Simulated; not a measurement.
**Rb₄Sn₂Au₇ single point**

The input, for the program (plane waves, PAW):

```yaml
crystal:
  lattice:
    - [6.869292, 0.0, 0.0]
    - [-3.434646, 5.948983, 0.0]
    - [-3.434646, 1.982994, 9.794039]
  atoms:
    - { symbol: Sn, position: [0.4507, 0.5493, 0.3521] }
    - { symbol: Sn, position: [0.5493, 0.4507, 0.6479] }
    - { symbol: Rb, position: [0.8122, 0.1878, 0.4366] }
    - { symbol: Rb, position: [0.1878, 0.8122, 0.5634] }
    - { symbol: Au, position: [0.0, 0.0, 0.0] }
    - { symbol: Au, position: [0.7867, 0.2133, 0.7688] }
    - { symbol: Au, position: [0.7867, 0.8046, 0.7688] }
    - { symbol: Au, position: [0.1954, 0.2133, 0.7688] }
    - { symbol: Au, position: [0.2133, 0.7867, 0.2312] }
    - { symbol: Au, position: [0.8046, 0.7867, 0.2312] }
    - { symbol: Au, position: [0.2133, 0.1954, 0.2312] }
    - { symbol: Rb, position: [0.6848, 0.3152, 0.0544] }
    - { symbol: Rb, position: [0.3152, 0.6848, 0.9456] }
  symmetry: { tolerance: 0.0003 }
kpoints:
  mp_grid: { grid: [6, 6, 6], shift: [0, 0, 0] }
  band_path:
    path:
      - [0.0, 0.0, 0.0]
      - [0.0, 0.0, 0.5]
      - [0.61200814, -0.30600407, 0.19399593]
      - [0.69399593, -0.38799186, -0.19399593]
      - [0.5, 0.0, 0.0]
      - [0.0, 0.0, 0.0]
      - [0.69399593, -0.34699796, -0.34699796]
      - [0.65300204, -0.34699796, 0.0]
      - [0.5, -0.5, 0.0]
      - [0.0, 0.0, 0.0]
    npoints: 6
magnetization:
  spin_polarized: false
scf:
  occupations: { method: fermi_dirac }
  lower_state_search: "off"
  max_iter: 200
hamiltonian:
  pseudopotentials: { kind: paw }
  xc: pbe
basis:
  ecutwfc: 420
  fft_grid_basis: typed
output:
  forces: true
  stress: true
  eigenvalues: true
  populations: true
  elf: true
  write_potential: true
  volumetric_format: npy
  dos:
    e_range: [-12, 8]
    de: 0.05
    projected: { site_lists: { Au: [Au], Rb: [Rb], Sn: [Sn] } }
checkpoint:
  read: saved_state
```

The run starts from an earlier solution of this cell. 

Parts of the output:

```
Free energy (F): -117167.7529 eV
Harris-Foulkes:  -117167.7529 eV  (|F-HF|=7.61e-9)
Internal energy: -117167.6359 eV  (E = F + TS)
E sigma→0 (E₀):  -117167.6944 eV
Entropy (-TS):   -0.1170 eV (-8.997 meV/atom)
Fermi energy:    9.5552 eV
--- Forces (eV/Å), atoms counted from 1 ---
  atom   1  Sn     0.0000     0.0000    -0.0232
  atom   2  Sn     0.0000     0.0000     0.0232
  atom   3  Rb     0.0000     0.0000     0.0163
  atom   4  Rb     0.0000     0.0000    -0.0163
  atom   5  Au     0.0000     0.0000     0.0000
  atom   6  Au     0.0674    -0.0389    -0.0005
  atom   7  Au     0.0000     0.0778    -0.0005
  atom   8  Au    -0.0674    -0.0389    -0.0005
  atom   9  Au    -0.0674     0.0389     0.0005
  atom  10  Au     0.0674     0.0389     0.0005
  atom  11  Au     0.0000    -0.0778     0.0005
  atom  12  Rb     0.0000     0.0000    -0.0328
  atom  13  Rb     0.0000     0.0000     0.0328
--- Stress (GPa, compression-positive) ---
        1.0724       0.0000       0.0000
        0.0000       1.0724       0.0000
        0.0000       0.0000       1.1025
  P = ⅓ Tr σ = 1.0824 GPa (10.824 kbar)
--- Löwdin populations: 13 sites ---
  site symbol       q [e]
     0     Sn     14.6381
     1     Sn     14.6381
     2     Rb      8.3541
     3     Rb      8.3541
     4     Au     19.0448
     5     Au     19.0127
     6     Au     19.0127
     7     Au     19.0127
     8     Au     19.0127
     9     Au     19.0127
    10     Au     19.0127
    11     Rb      8.4556
    12     Rb      8.4556
  spilling = 0.0050 (of n_electrons = 197.0000)
```

Origin: a database entry at a rescaled volume.

The run behind this (13 atoms in its input) took 3.6 min (wall time) on one thread (processor not recorded). The program was a development build.
